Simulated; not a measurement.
The system is YbNi2.

```
CELL_PARAMETERS angstrom
0.00000 3.54950 3.54950
3.54950 0.00000 3.54950
3.54950 3.54950 0.00000
ATOMIC_POSITIONS crystal
Yb 0.75000 0.75000 0.75000
Yb 0.50000 0.50000 0.50000
Ni 0.12500 0.62500 0.12500
Ni 0.12500 0.12500 0.62500
Ni 0.62500 0.12500 0.12500
Ni 0.12500 0.12500 0.12500
```

Program: an electronic-structure code. Alike in all runs: task band structure; potentials or basis built-in PAW; cell as given; k mesh 7 × 7 × 7; smearing fermi-dirac 0.05 eV. Hardware: 2 threads of Arm Neoverse V2, on a shared host.

Task: Order these runs on this cell by their wall time, lowest first.
A. level LDA; spin non-collinear, ferromagnetic start, SOC; cutoff (eV) 420
B. level PBEsol; spin collinear, ferromagnetic start; cutoff (eV) 420
C. level r2SCAN; spin collinear, ferromagnetic start; cutoff (eV) 500

Result: B (62 s), C (130 s), A (790 s).

Caveats: the magnetic or orbital state may not be the lowest (some runs).

Not every run made on this cell is shown here.
